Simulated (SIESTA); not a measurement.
Something may be wrong with this SIESTA 5.4.2 calculation of BaO2.

BaO2.fdf

```
SystemName                      BaO2
SystemLabel                     BaO2
NumberOfSpecies                 2
NumberOfAtoms                   3
%block ChemicalSpeciesLabel
  1  56 Ba
  2   8 O

LatticeConstant                 1.0 Ang
%block LatticeVectors
    -1.9008000000     1.9008000000     3.3893000000
     1.9008000000    -1.9008000000     3.3893000000
     1.9008000000     1.9008000000    -3.3893000000
%endblock LatticeVectors
AtomicCoordinatesFormat         Ang
%block AtomicCoordinatesAndAtomicSpecies
     0.0000000000     0.0000000000     0.0000000000  1
     0.0000000000     0.0000000000     4.1302009800  2
     0.0000000000     0.0000000000     2.6483990200  2
%endblock AtomicCoordinatesAndAtomicSpecies

%block kgrid.MonkhorstPack
   10   0   0  0.0
    0  10   0  0.0
    0   0  10  0.0
%endblock kgrid.MonkhorstPack
XC.Functional                   GGA
XC.Authors                      PBE
PAO.BasisSize                   DZP
PAO.EnergyShift                 0.003 Ry
Mesh.Cutoff                     800 Ry
OccupationFunction              FD
ElectronicTemperature           0.05 eV
MaxSCFIterations                60
SCF.MustConverge                false
SCF.Mixer.Method                Pulay
SCF.Mixer.Weight                0.25
SCF.Mixer.History               8
SCF.DM.Tolerance                5.0e-05
SCF.H.Tolerance                 1.0e-03 eV
WriteForces                     true
Charge.Mulliken                 end
%block PAO.Basis
  Ba 5
  n=5 0 2
    4.395 0.000
  n=6 0 2
    9.500 0.000
  n=5 1 2
    5.243 0.000
  n=6 1 1
    9.500
  n=5 2 1
    7.000
%endblock PAO.Basis
```

Potentials or basis: PseudoDojo 0.4 standard (PBE files), DZP (energy shift 0.003 Ry; two zetas on semicore shells; d shell added on Ba).

Run with:

```sh
$ siesta < BaO2.fdf > BaO2.out 2>&1
```

BaO2.out:

```text
STOP Stopping Program
*************************************************************
ERROR

FDF module: fdf_bline: block_fdf structure not initialized

     File: fdf.F90
     Line:  2491
*************************************************************
Version         : 5.4.2

                           ***********************
                           *  WELCOME TO SIESTA  *
                           ***********************

 NOTE: Siesta V5 introduces some new defaults for basis-set generation
 NOTE: which might lead to slightly different numerical results.
 NOTE: Please see the manual for full details and compatibility measures.

reinit: Reading from standard input
reinit: Dumping input in INPUT_TMP.77801
************************** Dump of input data file ****************************
SystemName                      BaO2
SystemLabel                     BaO2
NumberOfSpecies                 2
NumberOfAtoms                   3
%block ChemicalSpeciesLabel
  1  56 Ba
  2   8 O
LatticeConstant                 1.0 Ang
%block LatticeVectors
    -1.9008000000     1.9008000000     3.3893000000
     1.9008000000    -1.9008000000     3.3893000000
     1.9008000000     1.9008000000    -3.3893000000
%endblock LatticeVectors
AtomicCoordinatesFormat         Ang
%block AtomicCoordinatesAndAtomicSpecies
     0.0000000000     0.0000000000     0.0000000000  1
     0.0000000000     0.0000000000     4.1302009800  2
     0.0000000000     0.0000000000     2.6483990200  2
%endblock AtomicCoordinatesAndAtomicSpecies
%block kgrid.MonkhorstPack
   10   0   0  0.0
    0  10   0  0.0
    0   0  10  0.0
%endblock kgrid.MonkhorstPack
XC.Functional                   GGA
XC.Authors                      PBE
PAO.BasisSize                   DZP
PAO.EnergyShift                 0.003 Ry
Mesh.Cutoff                     800 Ry
OccupationFunction              FD
ElectronicTemperature           0.05 eV
MaxSCFIterations                60
SCF.MustConverge                false
SCF.Mixer.Method                Pulay
SCF.Mixer.Weight                0.25
SCF.Mixer.History               8
SCF.DM.Tolerance                5.0e-05
SCF.H.Tolerance                 1.0e-03 eV
WriteForces                     true
Charge.Mulliken                 end
%block PAO.Basis
  Ba 5
  n=5 0 2
    4.395 0.000
  n=6 0 2
    9.500 0.000
  n=5 1 2
    5.243 0.000
  n=6 1 1
    9.500
  n=5 2 1
    7.000
%endblock PAO.Basis
************************** End of input data file *****************************

reinit: -----------------------------------------------------------------------
reinit: System Name: BaO2
reinit: -----------------------------------------------------------------------
reinit: System Label: BaO2
reinit: -----------------------------------------------------------------------

initatom: Reading input for the pseudopotentials and atomic orbitals ----------
```

Question: How did it end, and where is the flaw?

Answer: The input was rejected before any iteration. The input holds a flaw that was put in on purpose: block left open.

Run time: the PBE single point behind this (3 atoms in its input) lasted 0.47 s of wall time on one thread of AMD EPYC 9R45 (Zen 5). The host was shared with other jobs, which can slow a run.
